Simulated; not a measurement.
## Trial inputs on NiO₂

The reference input for the program (plane-wave DFT with PAW):

```yaml
crystal:
  lattice:
    - [2.4377, -1.40705, 0.0]
    - [2.4377, 1.40705, 0.0]
    - [-1.60732, 0.0, 4.52531]
  atoms:
    - { symbol: Ni, position: [0.0, 0.0, 0.0], spin: 2.0 }
    - { symbol: O, position: [0.738, 0.738, 0.231] }
    - { symbol: O, position: [0.262, 0.262, 0.769] }
basis:
  ecutwfc: 420
kpoints:
  mp_grid: { grid: [6, 6, 4] }
hamiltonian:
  xc: pbe
scf:
  occupations: { method: gaussian, width: 0.1 }
  lower_state_search: "off"
output:
  forces: true
  stress: true
  eigenvalues: true
  populations: true
magnetization:
  spin_polarized: true
```

Command:

```bash
dft run input.yaml --threads 1 --pin off --max-ram 1331MiB --backend cpu --events-out ev --progress --plain --runs-dir out
```

The run converges in 16 SCF iterations on 47 irreducible k-points: pressure -10.00 GPa, largest force 1.772 eV/Å, gap on the sampled k-points 0.89 eV, cell moment 0.00 μB. It warns that the starting moments were lost.

The inputs are trials, many of them unsound on purpose. Their numbers show the effect of the settings and aren't properties of the material. Each trial's input is given as a difference from the reference's; energies are extrapolated to zero smearing where there is one, and pressure is positive in compression.

Question: Trial 1:

```diff
 crystal:
   atoms:
-    - { symbol: Ni, position: [0.0, 0.0, 0.0], spin: 2.0 }
+    - { symbol: Ni, position: [0.0, 0.0, 0.0] }
 basis:
-  ecutwfc: 420
+  ecutwfc: 310
 hamiltonian:
-  xc: pbe
+  xc: blyp
 scf:
-  lower_state_search: "off"
 output:
-  populations: true
-magnetization:
-  spin_polarized: true
```

What does the program give?

Answer: The run converges in 8 SCF iterations on 47 irreducible k-points: pressure -5.49 GPa, largest force 1.665 eV/Å, gap on the sampled k-points 0.91 eV. It warns that the cutoff lies under the recommended one, 420 eV for these potentials. Forces of BLYP on these PAW sets can be off by 10 %.

Question: Trial 2:

```diff
 crystal:
   atoms:
-    - { symbol: Ni, position: [0.0, 0.0, 0.0], spin: 2.0 }
+    - { symbol: Ni, position: [0.0, 0.0, 0.0] }
 kpoints:
-  mp_grid: { grid: [6, 6, 4] }
+  mp_grid: { grid: [7, 1, 4] }
 hamiltonian:
-  xc: pbe
+  xc: lda
 scf:
-  occupations: { method: gaussian, width: 0.1 }
-  lower_state_search: "off"
+  occupations: { method: methfessel_paxton, width: 0.047 }
+  convergence: { dr2_threshold: "1e-13 eV" }
 output:
-  populations: true
-magnetization:
-  spin_polarized: true
```

What happens?

Answer: The run converges in 13 SCF iterations on 15 irreducible k-points: pressure -19.94 GPa, largest force 2.540 eV/Å, gap on the sampled k-points 0.54 eV. It warns that the mesh lowers the symmetry.

Question: Trial 3:

```diff
 crystal:
   atoms:
-    - { symbol: Ni, position: [0.0, 0.0, 0.0], spin: 2.0 }
+    - { symbol: Ni, position: [0.0, 0.0, 0.0] }
 kpoints:
-  mp_grid: { grid: [6, 6, 4] }
+  mp_grid: { grid: [2, 1, 1], shift: [0.5, 0.5, 0.5] }
 scf:
-  occupations: { method: gaussian, width: 0.1 }
-  lower_state_search: "off"
+  occupations: { method: fermi_dirac, width: "0.02 Ry" }
+  n_extra_bands: 8
 output:
-  populations: true
-magnetization:
-  spin_polarized: true
```

What does the program give?

Answer: The run converges in 7 SCF iterations on 1 irreducible k-point: energy 447 meV per atom below the reference, pressure -12.84 GPa, largest force 1.695 eV/Å. It warns that the mesh lowers the symmetry.

Question: Trial 4:

```diff
 crystal:
   atoms:
-    - { symbol: Ni, position: [0.0, 0.0, 0.0], spin: 2.0 }
+    - { symbol: Ni, position: [0.0, 0.0, 0.0] }
 basis:
-  ecutwfc: 420
+  ecutwfc: 160
+  ecutrho_ratio: 12
 hamiltonian:
+  dispersion: d3bj
+  pseudopotentials: { kind: nc }
 scf:
-  lower_state_search: "off"
 output:
-  populations: true
-magnetization:
-  spin_polarized: true
```

How does this run end?

Answer: The run converges in 9 SCF iterations on 47 irreducible k-points: pressure 158 GPa (unreliable at so low a cutoff), largest force 15.472 eV/Å (unreliable too). It warns that the cutoff lies under the recommended one, 1400 eV for these potentials.

Question: Trial 5:

```diff
 kpoints:
-  mp_grid: { grid: [6, 6, 4] }
+  mp_grid: { kspacing: 0.6 }
 hamiltonian:
+  dispersion: d4
 magnetization:
+  magnetic_field: 300
```

What does the program give?

Answer: The run converges in 16 SCF iterations on 24 irreducible k-points: pressure -12.36 GPa, largest force 1.752 eV/Å, gap on the sampled k-points 0.99 eV, cell moment 0.00 μB (in the typed magnetic field). It warns that the starting moments were lost.

Question: Trial 6:

```diff
 crystal:
   lattice:
-    - [2.4377, -1.40705, 0.0]
-    - [2.4377, 1.40705, 0.0]
-    - [-1.60732, 0.0, 4.52531]
+    - [2.523991668, -1.4568578892, 0.0]
+    - [2.523991668, 1.4568578892, 0.0]
+    - [-1.664217208, 0.0, 4.6855005683]
   atoms:
-    - { symbol: Ni, position: [0.0, 0.0, 0.0], spin: 2.0 }
+    - { symbol: Ni, position: [0.0, 0.0, 0.0] }
 basis:
-  ecutwfc: 420
+  ecutwfc: 30
 hamiltonian:
+  pseudopotentials: { kind: nc }
 scf:
-  lower_state_search: "off"
+  max_iter: 30
+  convergence: { dr2_threshold: "1e-10 eV" }
 output:
-  populations: true
-magnetization:
-  spin_polarized: true
```

What happens?

Answer: The program refuses the input:

```text
Error: inconsistent input (basis.ecutwfc, kpoints): the smallest per-k basis holds n_pw = 10 plane waves (k-point 43, counted from 0 among those solved) but the deck needs at least 16 band(s) per channel, and no run solves more bands than the smallest per-k basis has plane waves …
```

Next try, with these keys changed back:

```diff
-basis:
-  ecutwfc: 30
+basis: {}
```

The run converges in 12 SCF iterations on 47 irreducible k-points: at 1400 eV, the cutoff that these potentials take when none is typed, pressure -22.10 GPa, largest force 2.552 eV/Å, gap on the sampled k-points 0.70 eV.

Question: Trial 7:

```diff
 crystal:
   atoms:
-    - { symbol: Ni, position: [0.0, 0.0, 0.0], spin: 2.0 }
+    - { symbol: Ni, position: [0.0, 0.0, 0.0] }
 kpoints:
-  mp_grid: { grid: [6, 6, 4] }
+  mp_grid: { grid: [2, 2, 1] }
 scf:
-  occupations: { method: gaussian, width: 0.1 }
-  lower_state_search: "off"
+  occupations: { method: fermi_dirac }
+  n_extra_bands: 2
 output:
-  populations: true
-magnetization:
-  spin_polarized: true
```

How does this run end?

Answer: The run converges in 8 SCF iterations on 3 irreducible k-points: energy 86.9 meV per atom below the reference, pressure -13.33 GPa, largest force 2.876 eV/Å, gap on the sampled k-points 1.81 eV.

Question: Trial 8 (volume scaled):

```diff
 crystal:
   lattice:
-    - [2.4377, -1.40705, 0.0]
-    - [2.4377, 1.40705, 0.0]
-    - [-1.60732, 0.0, 4.52531]
+    - [2.3386603818, -1.349883944, 0.0]
+    - [2.3386603818, 1.349883944, 0.0]
+    - [-1.5420173134, 0.0, 4.3414543267]
   atoms:
-    - { symbol: Ni, position: [0.0, 0.0, 0.0], spin: 2.0 }
+    - { symbol: Ni, position: [0.0, 0.0, 0.0] }
 basis:
-  ecutwfc: 420
+  ecutwfc: "15 Ha"
 kpoints:
-  mp_grid: { grid: [6, 6, 4] }
+  mp_grid: { grid: [1, 6, 4] }
 scf:
-  occupations: { method: gaussian, width: 0.1 }
-  lower_state_search: "off"
+  occupations: { method: tetrahedron_uncorrected }
 output:
-  populations: true
-magnetization:
-  spin_polarized: true
```

What does the program give?

Answer: The run converges in 8 SCF iterations on 14 irreducible k-points: energy 549 meV per atom above the reference, pressure 19.08 GPa, largest force 0.842 eV/Å, gap on the sampled k-points 0.97 eV. It warns that the printed bands weren't solved further after the SCF; that the cutoff lies under the recommended one, 420 eV for these potentials; that the mesh lowers the symmetry.

Question: Trial 9:

```diff
 crystal:
   atoms:
-    - { symbol: Ni, position: [0.0, 0.0, 0.0], spin: 2.0 }
-    - { symbol: O, position: [0.738, 0.738, 0.231] }
-    - { symbol: O, position: [0.262, 0.262, 0.769] }
+    - { symbol: Ni, position: [0.344, 0.95, 0.284] }
+    - { symbol: O, position: [1.082, 1.688, 0.515] }
+    - { symbol: O, position: [0.606, 1.212, 1.053] }
 basis:
-  ecutwfc: 420
+  ecutwfc: "18 Ry"
 kpoints:
-  mp_grid: { grid: [6, 6, 4] }
+  mp_grid: { kspacing: 0.61 }
 scf:
-  occupations: { method: gaussian, width: 0.1 }
-  lower_state_search: "off"
+  occupations: { method: fermi_dirac, width: "1000 K" }
+  mixing: { algorithm: broyden, beta: 0.92 }
+  initial_density: { chi_scale: 0, normalization: atom }
+  convergence: { dr2_threshold: 0 }
+  max_iter: 75
 output:
-  populations: true
-magnetization:
-  spin_polarized: true
```

What happens?

Answer: The program refuses the input:

```text
Error: invalid value for `scf.convergence.dr2_threshold`: must be finite and > 0; got 0 eV
```

Next try, with these keys changed back:

```diff
 scf:
-  convergence: { dr2_threshold: 0 }
```

The run converges in 11 SCF iterations on 24 irreducible k-points: energy 2.31 eV per atom above the reference, pressure -22.88 GPa (unreliable at so low a cutoff), largest force 2.545 eV/Å (unreliable too), gap on the sampled k-points 1.04 eV. It warns that the cutoff lies under the recommended one, 420 eV for these potentials.

Question: Trial 10:

```diff
 crystal:
   atoms:
-    - { symbol: Ni, position: [0.0, 0.0, 0.0], spin: 2.0 }
+    - { symbol: Ni, position: [0.0, 0.0, 0.0] }
 hamiltonian:
+  dispersion: d3bjatm
 scf:
-  lower_state_search: "off"
 output:
-  populations: true
-magnetization:
-  spin_polarized: true
```

How does this run end?

Answer: The run converges in 8 SCF iterations on 47 irreducible k-points: pressure -11.85 GPa, largest force 1.749 eV/Å, gap on the sampled k-points 0.89 eV.

Wall-clock times with 3 atoms in the input, where recorded: PBE+D3(BJ) single point, 1.9 s; PBE single point (6 runs), 1.2 to 18 s each; LDA single point, 2.4 s; BLYP single point, 3.6 s; PBE+D3(BJ)+ATM single point, 5 s; PBE+D4 single point, 8.8 s. They ran on one thread (processor not recorded). Each time covers all that its run computed. The program was a development build.
